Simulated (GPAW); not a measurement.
# Fe4N (Pm-3m) in GPAW: convergence with smearing width (eV)

Aim: find how far smearing width (eV) must go before the results for Fe4N settle, at PBE. This setting moves, with any that are tied to it; all else stays.

Program: GPAW 26.7.0. These are calculated values, not measurements. Logs are shortened: lines on timing, memory, paths and dates and some standing lists are left out, and cuts for length are marked. The log counts tension as positive stress, the text compression.

**1. Starting point**

The structure is cubic, space group Pm-3m (No. 221). Conventional cell: a = 3.674 Å, b = 3.674 Å, c = 3.674 Å, α = 90.00°, β = 90.00°, γ = 90.00°. Fe (site symmetry m-3m) is surrounded by 12 Fe at 2.60 Å. Fe (site symmetry 4/mmm) is surrounded by 2 N at 1.84 Å. N (site symmetry m-3m) is surrounded by 6 Fe at 1.84 Å.

The cell comes from a database or a generator and needn't be the stable form of this composition.

**2. With smearing width (eV) 0.5**

The input, run.py:

```python
from ase import Atoms
from ase.dft.bandgap import bandgap
from ase.io import write
from ase.units import GPa
from gpaw import GPAW, PW

atoms = Atoms(['Fe', 'Fe', 'Fe', 'Fe', 'N'],
              cell=[[3.673673, 0.0, 0.0],
                    [0.0, 3.673673, 0.0],
                    [0.0, 0.0, 3.673673]],
              scaled_positions=[[0.0, 0.0, 0.0],
                                [0.5, 0.0, 0.5],
                                [0.5, 0.5, 0.0],
                                [0.0, 0.5, 0.5],
                                [0.5, 0.5, 0.5]],
              pbc=True)
atoms.set_initial_magnetic_moments([3.0, 3.0, 3.0, 3.0, 0.0])

calc = GPAW(mode=PW(800),
            xc='PBE',
            kpts={'size': (6, 6, 6), 'gamma': True},
            occupations={'name': 'methfessel-paxton', 'width': 0.5},
            nbands=39,
            convergence={'density': 1e-05, 'energy': 1e-05},
            maxiter=100,
            txt='gpaw.txt')
atoms.calc = calc
energy = atoms.get_potential_energy()
forces = atoms.get_forces()
stress = atoms.get_stress()
calc.write('gs.gpw')
write('result.traj', atoms)
print(f'Energy: {energy:.6f} eV')
print('Forces (eV/A):')
print(forces.round(4))
print('Stress (GPa):', (stress / GPa).round(3))
print('Moments:', calc.get_magnetic_moments().round(3))
print('Fermi level:', round(calc.get_fermi_level(), 4), 'eV')
print(f'Gap: {bandgap(calc)[0]:.4f} eV, direct: {bandgap(calc, direct=True)[0]:.4f} eV')
```

Potentials or basis: GPAW PAW data sets (gpaw-data 1.2.1), pw.

Started as:

```sh
> OMP_NUM_THREADS=1 python run.py
```

gpaw.txt:

```text
__  _  _
 | _ |_)|_||  |
 |__||  | ||/\| - 26.7.0

Input parameters:
  mode=PW(ecut=800.0),
  convergence={'density': 1e-05, 'energy': 1e-05},
  kpts=MonkhorstPack(size=(6, 6, 6), gamma=True),
  maxiter=100,
  nbands=39,
  occupations=Occupations(name='methfessel-paxton', width=0.5),
  xc=XC(name='PBE')

Diagonalizing LCAO Hamiltonian
Converting LCAO to pw mode
   .--------.
  /|        |
 * |        |
 |Fe   N    |
 | |        |
 | .-Fe-----.
 |/    Fe  /
 Fe-------*

Atoms  # Å, Bohr magnetons
|   | symbol |        x |        y |        z |    initial magnetic moments |
|---|--------|----------|----------|----------|-----------------------------|
| 0 |     Fe | 0.000000 | 0.000000 | 0.000000 | ( 0.0000,  0.0000,  3.0000) |
| 1 |     Fe | 1.836836 | 0.000000 | 1.836836 | ( 0.0000,  0.0000,  3.0000) |
| 2 |     Fe | 1.836836 | 1.836836 | 0.000000 | ( 0.0000,  0.0000,  3.0000) |
| 3 |     Fe | 0.000000 | 1.836836 | 1.836836 | ( 0.0000,  0.0000,  3.0000) |
| 4 |      N | 1.836836 | 1.836836 | 1.836836 | ( 0.0000,  0.0000,  0.0000) |

Unit cell  # Å
| periodic |        x |        y |        z |  lengths |    angles |
|----------|----------|----------|----------|----------|-----------|
|      yes | 3.673673 | 0.000000 | 0.000000 | 3.673673 | 90.000000 |
|      yes | 0.000000 | 3.673673 | 0.000000 | 3.673673 | 90.000000 |
|      yes | 0.000000 | 0.000000 | 3.673673 | 3.673673 | 90.000000 |

Number of symmetries: 48
Symmetry operations  # r_c * U_cc + t_c -> r_c
|    | kind |            matrix            |
|----|------|------------------------------|
|  0 |  E   |  1, 0, 0,  0, 1, 0,  0, 0, 1 |
|  1 |  σ   |  1, 0, 0,  0, 1, 0,  0, 0,-1 |
|  2 |  σ   |  1, 0, 0,  0, 0, 1,  0, 1, 0 |
|  3 |  C4  |  1, 0, 0,  0, 0, 1,  0,-1, 0 |
|  4 |  C4  |  1, 0, 0,  0, 0,-1,  0, 1, 0 |
|  5 |  σ   |  1, 0, 0,  0, 0,-1,  0,-1, 0 |
|  6 |  σ   |  1, 0, 0,  0,-1, 0,  0, 0, 1 |
|  7 |  C2  |  1, 0, 0,  0,-1, 0,  0, 0,-1 |
|  8 |  σ   |  0, 1, 0,  1, 0, 0,  0, 0, 1 |
|  9 |  C2  |  0, 1, 0,  1, 0, 0,  0, 0,-1 |
| 10 |  C3  |  0, 1, 0,  0, 0, 1,  1, 0, 0 |
| 11 |  S6  |  0, 1, 0,  0, 0, 1, -1, 0, 0 |
| 12 |  S6  |  0, 1, 0,  0, 0,-1,  1, 0, 0 |
| 13 |  C3  |  0, 1, 0,  0, 0,-1, -1, 0, 0 |
| 14 |  C4  |  0, 1, 0, -1, 0, 0,  0, 0, 1 |
| 15 |  S4  |  0, 1, 0, -1, 0, 0,  0, 0,-1 |
| 16 |  C3  |  0, 0, 1,  1, 0, 0,  0, 1, 0 |
| 17 |  S6  |  0, 0, 1,  1, 0, 0,  0,-1, 0 |
| 18 |  σ   |  0, 0, 1,  0, 1, 0,  1, 0, 0 |
| 19 |  C4  |  0, 0, 1,  0, 1, 0, -1, 0, 0 |
| 20 |  C2  |  0, 0, 1,  0,-1, 0,  1, 0, 0 |
| 21 |  S4  |  0, 0, 1,  0,-1, 0, -1, 0, 0 |
| 22 |  S6  |  0, 0, 1, -1, 0, 0,  0, 1, 0 |
| 23 |  C3  |  0, 0, 1, -1, 0, 0,  0,-1, 0 |
| 24 |  S6  |  0, 0,-1,  1, 0, 0,  0, 1, 0 |
| 25 |  C3  |  0, 0,-1,  1, 0, 0,  0,-1, 0 |
| 26 |  C4  |  0, 0,-1,  0, 1, 0,  1, 0, 0 |
| 27 |  σ   |  0, 0,-1,  0, 1, 0, -1, 0, 0 |
| 28 |  S4  |  0, 0,-1,  0,-1, 0,  1, 0, 0 |
| 29 |  C2  |  0, 0,-1,  0,-1, 0, -1, 0, 0 |
| 30 |  C3  |  0, 0,-1, -1, 0, 0,  0, 1, 0 |
| 31 |  S6  |  0, 0,-1, -1, 0, 0,  0,-1, 0 |
| 32 |  C4  |  0,-1, 0,  1, 0, 0,  0, 0, 1 |
| 33 |  S4  |  0,-1, 0,  1, 0, 0,  0, 0,-1 |
| 34 |  S6  |  0,-1, 0,  0, 0, 1,  1, 0, 0 |
| 35 |  C3  |  0,-1, 0,  0, 0, 1, -1, 0, 0 |
| 36 |  C3  |  0,-1, 0,  0, 0,-1,  1, 0, 0 |
| 37 |  S6  |  0,-1, 0,  0, 0,-1, -1, 0, 0 |
| 38 |  σ   |  0,-1, 0, -1, 0, 0,  0, 0, 1 |
| 39 |  C2  |  0,-1, 0, -1, 0, 0,  0, 0,-1 |
| 40 |  σ   | -1, 0, 0,  0, 1, 0,  0, 0, 1 |
| 41 |  C2  | -1, 0, 0,  0, 1, 0,  0, 0,-1 |
| 42 |  C2  | -1, 0, 0,  0, 0, 1,  0, 1, 0 |
| 43 |  S4  | -1, 0, 0,  0, 0, 1,  0,-1, 0 |
| 44 |  S4  | -1, 0, 0,  0, 0,-1,  0, 1, 0 |
| 45 |  C2  | -1, 0, 0,  0, 0,-1,  0,-1, 0 |
| 46 |  C2  | -1, 0, 0,  0,-1, 0,  0, 0, 1 |
| 47 |  i   | -1, 0, 0,  0,-1, 0,  0, 0,-1 |

BZ-sampling:
  Number of BZ points: 216
  Number of IBZ points: 20

  Monkhorst-Pack size: [6, 6, 6]
  Monkhorst-Pack shift: [0.08333333333333333, 0.08333333333333333, 0.08333333333333333]

K-points  # in reciprocal-cell coordinates
|     |                                coordinates |     weight |
|-----|--------------------------------------------|------------|
|   0 | (  0.00000000,   0.00000000,   0.00000000) | 0.00462963 |
|   1 | (  0.16666667,   0.00000000,   0.00000000) | 0.02777778 |
|   2 | (  0.16666667,   0.16666667,   0.00000000) | 0.05555556 |
|   3 | (  0.16666667,   0.16666667,   0.16666667) | 0.03703704 |
|   4 | (  0.33333333,   0.00000000,   0.00000000) | 0.02777778 |
|   5 | (  0.33333333,   0.16666667,   0.00000000) | 0.11111111 |
|   6 | (  0.33333333,   0.16666667,   0.16666667) | 0.11111111 |
|   7 | (  0.33333333,   0.33333333,   0.00000000) | 0.05555556 |
|   8 | (  0.33333333,   0.33333333,   0.16666667) | 0.11111111 |
|   9 | (  0.33333333,   0.33333333,   0.33333333) | 0.03703704 |
| ... |                                            |            |
|  19 | (  0.50000000,   0.50000000,   0.50000000) | 0.00462963 |

Plane wave coefficients: 2562
Cutoff: 800.0 eV

Spin-components: 2 (collinear spins)
Bands:           39
Projectors:      29
Spin-degeneracy: 1
Datatype:        complex128

Parallelization:
  kpt:    1
  domain: 1
  band:   1

Density:
  Valence electrons: 37.0
  Components: 2
  Grid points: [24 24 24]
  Charge: 0.0  # |e|

Potential:
  Grid points: [24 24 24]

species:
  Fe:
    name:    Iron
    Z:       26.0
    valence: 8
    core:    18
    charge:  0.0  # [|e|]
    compensation charges:
      type: gauss
      rc: 0.33  # [Å]
      lmax: 2
    cutoffs:
      filter: 2.06  # [Å]
      core: 2.67  # [Å]
    projectors
    | kind |    occ | energy [eV] | rcut [Å] |
    |------|--------|-------------|----------|
    |   4s |  2.000 |      -5.291 |    1.164 |
    |   4p |  0.000 |      -1.326 |    1.058 |
    |   3d |  6.000 |      -7.505 |    1.058 |
    |    s |        |      21.920 |    1.164 |
    |    p |        |      25.885 |    1.058 |
    |    d |        |      19.706 |    1.058 |

    Using partial waves for Fe as LCAO basis

  N:
    name:    Nitrogen
    Z:       7.0
    valence: 5
    core:    2
    charge:  0.0  # [|e|]
    compensation charges:
      type: gauss
      rc: 0.18  # [Å]
      lmax: 2
    cutoffs:
      filter: 1.11  # [Å]
      core: 0.96  # [Å]
    projectors
    | kind |    occ | energy [eV] | rcut [Å] |
    |------|--------|-------------|----------|
    |   2s |  2.000 |     -18.583 |    0.603 |
    |   2p |  3.000 |      -7.089 |    0.529 |
    |    s |        |       8.629 |    0.603 |
    |    p |        |      20.123 |    0.529 |
    |    d |        |       0.000 |    0.577 |

    Using partial waves for N as LCAO basis

Reference energy: -139959.539904  # eV

eigensolver:
  PPCG
  Converge bands: occupied
  niter=2

density mixing:
  MSR1-Mixer
  Pratt-step length: 0.05
  Maximum mixing coefficient: 0.75
  Old densities: 10
  SVD Regularization: 0.005
  Good broyden scale: 1.0
  Trust region scale: 1.0
  Backstep threshold: 4.0
  History deletion threshold: 6.0
  Fourier metric: weight=20.0, sigma=0.015

occupation numbers:
  Methfessel-Paxton:
    width: 0.5000  # eV
    order: 0

poisson solver:
  ecut: 6400.0  # eV

xc functional:
  name: PBE with 2 nearest neighbor stencil

convergence criteria:
- Maximum integral of absolute [dens]ity change: 1e-05 electrons / valence electron
- Maximum [total energy] change in last 3 cyles: 1e-05 eV / valence electron
- Maximum integral of absolute [eigenst]ate change: 4e-08 eV^2 / valence electron
maximum number of iterations: 100

SCF iterations
|iter     | |      energy | eigst |  dens |  magmom |
|---------|-|-------------|-------|-------|---------|
|iter:   1| |  -44.524406 | +0.53 |       | +12.0173|
|iter:   2| |  -44.330608 | -1.56 | -0.96 | +11.9104|
|iter:   3| |  -44.609059 | -1.43 | -0.99 | +10.5258|
|iter:   4| |  -47.313445 | -1.58 | -1.02 | +10.3512|
|iter:   5| |  -44.168308 | -1.59 | -0.61 | +10.0836|
|iter:   6| |  -44.278400 | -2.81 | -1.34 |  +9.2093|
|iter:   7| |  -44.317190 | -2.90 | -1.49 |  +8.4826|
|iter:   8| |  -44.317747 | -3.75 | -1.85 |  +7.9501|
|iter:   9| |  -44.329654 | -3.29 | -1.87 |  +7.7509|
|iter:  10| |  -44.331258 | -4.33 | -2.29 |  +7.8326|
|iter:  11| |  -44.331171 | -4.97 | -2.72 |  +7.8460|
|iter:  12| |  -44.330474 | -5.42 | -2.98 |  +7.8184|
|iter:  13| |  -44.329808 | -5.94 | -3.23 |  +7.7908|
|iter:  14| |  -44.329654 | -7.07 | -3.57 |  +7.7836|
|iter:  15| |  -44.329499c| -7.56c| -3.99 |  +7.7781|
|iter:  16| |  -44.329500c| -7.66c| -4.53 |  +7.7787|
|iter:  17| |  -44.329497c| -8.27c| -5.11c|  +7.7786|

Converged in 17 steps
Energy contributions relative to reference atoms: (reference = -139959.539904)

Energy contributions:
  Kinetic:          62.277016
  Coulomb:         -53.006633
  Zero:              0.546261
  External:          0.000000
  Xc:              -53.797978
  Entropy:          -0.696327
  Spinorbit:         0.000000
  ----------------------------
  Free energy:     -44.677661
  Extrapolated:    -44.329497

dipole moment: (-17.920460, -17.920460, -17.920460)  # |e|*Ang

Total magnetic moment: (0.000000, 0.000000, 7.778648)

Local magnetic moments
|        x |        y |        z |
|----------|----------|----------|
| 0.000000 | 0.000000 | 2.845552 |  # Fe   0
| 0.000000 | 0.000000 | 1.653408 |  # Fe   1
| 0.000000 | 0.000000 | 1.653408 |  # Fe   2
| 0.000000 | 0.000000 | 1.653408 |  # Fe   3
| 0.000000 | 0.000000 | 0.004301 |  # N    4

Fermi level: 11.149
Eigenvalues  # (at kpt = [0.000, 0.000, 0.000])
| band index |      eig [eV] | occ [0-1] |      eig [eV] | occ [0-1] |
|------------|---------------|-----------|---------------|-----------|
|          0 |        -7.231 |     1.000 |        -7.106 |     1.000 |
|        ... |               |           |               |           |
|         12 |         8.460 |     1.000 |        10.397 |     0.983 |
|         13 |         9.534 |     1.000 |        11.078 |     0.579 |
|         14 |         9.534 |     1.000 |        11.078 |     0.579 |
|         15 |        10.201 |     0.996 |        12.648 |     0.000 |
|         16 |        10.201 |     0.996 |        12.648 |     0.000 |
|         17 |        10.711 |     0.892 |        12.648 |     0.000 |
|         18 |        10.711 |     0.892 |        12.777 |     0.000 |
|         19 |        10.711 |     0.892 |        12.777 |     0.000 |
|         20 |        10.811 |     0.830 |        12.856 |     0.000 |
|         21 |        10.843 |     0.806 |        13.218 |     0.000 |
|         22 |        10.843 |     0.806 |        13.218 |     0.000 |
|         23 |        10.843 |     0.806 |        13.218 |     0.000 |
|         24 |        14.232 |     0.000 |        15.466 |     0.000 |
|         25 |        16.105 |     0.000 |        16.320 |     0.000 |
|         26 |        16.105 |     0.000 |        16.320 |     0.000 |
|        ... |               |           |               |           |
|         38 |        36.126 |     0.000 |        37.395 |     0.000 |

No gap
No difference between direct/indirect transitions

Forces  # eV/Ang
|        x |        y |       z |
|----------|----------|---------|
| -0.00000 | -0.00000 | 0.00000 |  # Fe   0
| -0.00000 |  0.00000 | 0.00000 |  # Fe   1
| -0.00000 |  0.00000 | 0.00000 |  # Fe   2
|  0.00000 | -0.00000 | 0.00000 |  # Fe   3
|  0.00000 |  0.00000 | 0.00000 |  # N    4

Stress tensor  # eV/Ang^3
|         x |         y |         z |
|-----------|-----------|-----------|
| -0.124460 |  0.000000 |  0.000000 |
|  0.000000 | -0.124460 |  0.000000 |
|  0.000000 |  0.000000 | -0.124460 |

# Writing to gs.gpw (mode='')
```

Wall time 1.9 min (1 thread of Arm Neoverse V1, shared host); peak memory 0.24 GiB.

What came out:

```yaml
Free_energy: -44.6777 eV
Pressure: 19.9 GPa
Band_gap_on_the_k_mesh: none (metal or under the smearing width)
Net_moment: 7.78 μB per cell
Site_moments: Fe +2.85, +1.65; N +0.00 μB
```

**3. With smearing width (eV) 0.3**

run.py, as its differences from that of step 2:

```diff
@@ -21,3 +21,3 @@
             kpts={'size': (6, 6, 6), 'gamma': True},
-            occupations={'name': 'methfessel-paxton', 'width': 0.5},
+            occupations={'name': 'methfessel-paxton', 'width': 0.3},
             nbands=39,
```

Potentials or basis: GPAW PAW data sets (gpaw-data 1.2.1), pw.

Started as:

```sh
> OMP_NUM_THREADS=1 python run.py
```

Wall time 1.9 min (1 thread of Arm Neoverse V1, shared host); peak memory 0.24 GiB.

What came out:

| Property | Result |
| --- | --- |
| Free energy | -44.4546 eV |
| Pressure | 20.0 GPa |
| Band gap on the k mesh | none (metal or under the smearing width) |
| Net moment | 7.98 μB per cell |
| Site moments | Fe +2.90, +1.70; N +0.00 μB |

**4. With smearing width (eV) 0.2**

run.py, as its differences from that of step 3:

```diff
@@ -21,3 +21,3 @@
             kpts={'size': (6, 6, 6), 'gamma': True},
-            occupations={'name': 'methfessel-paxton', 'width': 0.3},
+            occupations={'name': 'methfessel-paxton', 'width': 0.2},
             nbands=39,
```

Started as:

```sh
> OMP_NUM_THREADS=1 python run.py
```

Run time: 2 min. Hardware: 1 thread of Arm Neoverse V1, shared host; peak memory 0.24 GiB.

The run converged. Its results:

```
Free energy            : -44.3822 eV
Pressure               : 19.1 GPa
Band gap on the k mesh : none (metal or under the smearing width)
Net moment             : 7.82 μB per cell
Site moments           : Fe +2.92, +1.65; N -0.00 μB
```

**5. With smearing width (eV) 0.15**

run.py, as its differences from that of step 4:

```diff
@@ -21,3 +21,3 @@
             kpts={'size': (6, 6, 6), 'gamma': True},
-            occupations={'name': 'methfessel-paxton', 'width': 0.2},
+            occupations={'name': 'methfessel-paxton', 'width': 0.15},
             nbands=39,
```

Started as:

```sh
> OMP_NUM_THREADS=1 python run.py
```

Wall time 2.2 min (1 thread of Arm Neoverse V1, shared host); peak memory 0.24 GiB.

The run converged. Its results:

```yaml
Free_energy: -44.3567 eV
Pressure: 18.3 GPa
Band_gap_on_the_k_mesh: none (metal or under the smearing width)
Net_moment: 7.67 μB per cell
Site_moments: Fe +2.93, +1.60; N -0.00 μB
```

**6. With smearing width (eV) 0.1**

run.py, as its differences from that of step 5:

```diff
@@ -21,3 +21,3 @@
             kpts={'size': (6, 6, 6), 'gamma': True},
-            occupations={'name': 'methfessel-paxton', 'width': 0.15},
+            occupations={'name': 'methfessel-paxton', 'width': 0.1},
             nbands=39,
```

Potentials or basis: GPAW PAW data sets (gpaw-data 1.2.1), pw.

Started as:

```sh
> OMP_NUM_THREADS=1 python run.py
```

Run time: 2.5 min. Hardware: 1 thread of Arm Neoverse V1, shared host; peak memory 0.24 GiB.

The run converged. Its results:

| Quantity | Value |
| --- | --- |
| Free energy | -44.3397 eV |
| Pressure | 17.6 GPa |
| Band gap on the k mesh | none (metal or under the smearing width) |
| Net moment | 7.51 μB per cell |
| Site moments | Fe +2.94, +1.54; N -0.01 μB |

**7. With smearing width (eV) 0.05**

run.py, as its differences from that of step 6:

```diff
@@ -21,3 +21,3 @@
             kpts={'size': (6, 6, 6), 'gamma': True},
-            occupations={'name': 'methfessel-paxton', 'width': 0.1},
+            occupations={'name': 'methfessel-paxton', 'width': 0.05},
             nbands=39,
```

Started as:

```sh
> OMP_NUM_THREADS=1 python run.py
```

Wall time 3.7 min (1 thread of Arm Neoverse V1, shared host); peak memory 0.24 GiB.

It converged, with:

- Free energy: -44.3310 eV
- Pressure: 17.2 GPa
- Band gap on the k mesh: none (metal or under the smearing width)
- Net moment: 7.40 μB per cell
- Site moments: Fe +2.95, +1.51; N -0.01 μB

**8. With smearing width (eV) 0.025**

run.py, as its differences from that of step 7:

```diff
@@ -21,3 +21,3 @@
             kpts={'size': (6, 6, 6), 'gamma': True},
-            occupations={'name': 'methfessel-paxton', 'width': 0.05},
+            occupations={'name': 'methfessel-paxton', 'width': 0.025},
             nbands=39,
```

Started as:

```sh
> OMP_NUM_THREADS=1 python run.py
```

Wall time 3 min (1 thread of Arm Neoverse V1, shared host); peak memory 0.24 GiB.

The run converged. Its results:

| Quantity | Value |
| --- | --- |
| Free energy | -44.3292 eV |
| Pressure | 17.1 GPa |
| Band gap on the k mesh | none (metal or under the smearing width) |
| Net moment | 7.40 μB per cell |
| Site moments | Fe +2.95, +1.51; N -0.01 μB |

**9. With smearing width (eV) 0.01**

run.py, as its differences from that of step 8:

```diff
@@ -21,3 +21,3 @@
             kpts={'size': (6, 6, 6), 'gamma': True},
-            occupations={'name': 'methfessel-paxton', 'width': 0.025},
+            occupations={'name': 'methfessel-paxton', 'width': 0.01},
             nbands=39,
```

Potentials or basis: GPAW PAW data sets (gpaw-data 1.2.1), pw.

Started as:

```sh
> OMP_NUM_THREADS=1 python run.py
```

It took 11 min on 1 thread of Arm Neoverse V1, shared host.

The run was cut off at its time limit.

**10. Result**

```csv
smearing width (eV),"energy less the tightest run, at zero smearing (meV/atom)",pressure (GPa),largest site moment (μB),SCF cycles,CPU time (s),peak memory (GiB)
0.5,-0.17,19.94,2.85,17,120,0.24
0.3,0.40,19.97,2.90,16,110,0.24
0.2,1.04,19.07,2.92,18,120,0.24
0.15,0.80,18.31,2.93,19,130,0.24
0.1,0.34,17.59,2.94,22,150,0.24
0.05,0.03,17.15,2.95,33,220,0.24
0.025,0.00,17.13,2.95,27,180,0.24
0.01,timed out after 650 s,-,-,-,-,-
```

Against the tightest run, the energy stays within 1 meV/atom from 0.15 on; the pressure stays within 0.1 GPa from 0.05 on; the largest site moment stays within 0.02 μB from 0.1 on. Narrower smearing needs a denser k mesh, so at a fixed mesh the narrowest width isn't the most accurate. The tightest run that finished is the yardstick and may itself not be fully converged.

Caveats: so large a pressure means that the cell lies far from this level's equilibrium, or that cutoff or potentials fall short; only a ferromagnetic start was run, and an antiferromagnetic order may lie lower in energy.
